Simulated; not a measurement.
MgO: computed properties

All numbers below come from DFT r2SCAN, scalar-relativistic, plane waves, PAW.

Plane waves to 500 eV, a k mesh through Γ of 10×10×10 on the computed 2-atom cell and Gaussian smearing (0.02 eV); no spin polarisation.

The structure is relaxed at this level of theory with its symmetry kept.

It takes space group Fm-3m (No. 225, cubic). The conventional cell has a = 4.204 Å, b = 4.204 Å, c = 4.204 Å, α = 90.00°, β = 90.00°, γ = 90.00°. Mg (site symmetry m-3m) is surrounded by 6 O at 2.10 Å. O (site symmetry m-3m) has 6 Mg at 2.10 Å as nearest neighbours.

```
Volume per atom                                                                                                                             : 62.7 bohr³
Formation energy from the elements' standard states (uncorrected)                                                                           : -2.974 eV/atom
Generalised Kohn–Sham band gap                                                                                                              : 5.68 eV, direct at Γ
Löwdin character of the top 1 eV of the valence band                                                                                        : O 2p 98 %
Löwdin character of the lowest 1 eV of the conduction band                                                                                  : Mg 3s 56 %, O 2s 34 %, O 2p 7 %
Electron masses at the edge by Cartesian direction of the standard setting (m_e; degenerate bands sorted by energy; no spin-orbit coupling) : x: 0.36; y: 0.36; z: 0.36
Hole masses at the edge by Cartesian direction of the standard setting (m_e; degenerate bands sorted by energy; no spin-orbit coupling)     : x: 2.1, 2.1, 0.42; y: 2.1, 2.1, 0.42; z: 2.1, 2.1, 0.42
Bulk modulus                                                                                                                                : 167 GPa
Its pressure derivative                                                                                                                     : 4.1
Bader charges (e)                                                                                                                           : Mg (1 in the cell) 1.74, O (1 in the cell) -1.74
```

Run times: 9 of the runs behind this (inputs of 2 atoms) needed 2.1 to 13 s of wall time each (median 2.3 s), on one thread of Arm Neoverse V1 (where recorded). Among them: r2SCAN single point (5 runs), 2.1 to 13 s each; r2SCAN cell relaxation, 8.3 s. This isn't a like-for-like benchmark. Some hosts were shared, so the times are rough. The program was a development build.
